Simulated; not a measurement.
The system is Cd2SeS.

```xyz
4
Lattice="4.2977 0.0000 0.0000 -2.1488 3.7219 0.0000 0.0000 0.0000 7.0079" Properties=species:S:1:pos:R:3 pbc="T T T"
Cd    0.0000    2.4813    0.0676
Cd    0.0000    0.0000    3.4354
Se    0.0000    2.4813    4.3851
S     0.0000    0.0000    0.8576
```

The cell comes from a database or a generator and needn't be the stable form of this composition.

Base run:

| Quantity | Value |
| --- | --- |
| Program | unnamed code |
| Functional | HSE06 |
| Potentials or basis | built-in PAW |
| Cutoff | 420 eV (not typed: the program's choice for these potentials) |
| k mesh | 6 × 6 × 4 |
| Occupations | fermi-dirac, width 0.05 eV |
| Spin | no spin polarisation |

Its results: band gap on the k mesh 1.62 eV, direct; pressure -1.5 GPa; largest force 0.022 eV/Å.

Question: The run is repeated on the same cell with these changes: functional from HSE06 to PBE0. What comes out?

Answer: Band gap on the k mesh 2.24 eV, direct; pressure -1.6 GPa; largest force 0.022 eV/Å.

Caveats: the PAW data sets come from PBE, with cores solved anew for the run's functional, which leaves a small shift of forces and pressure; the thresholds are loose for stress.

Wall times with 4 atoms in the input: PBE0 band structure, 1.9 min; HSE06 band structure, 2 min. They ran on one NVIDIA H100 GPU, with 2 threads of AMD EPYC 7R13 (Zen 3). Each time covers all that its run computed. The hosts were shared, and the program was a development build.
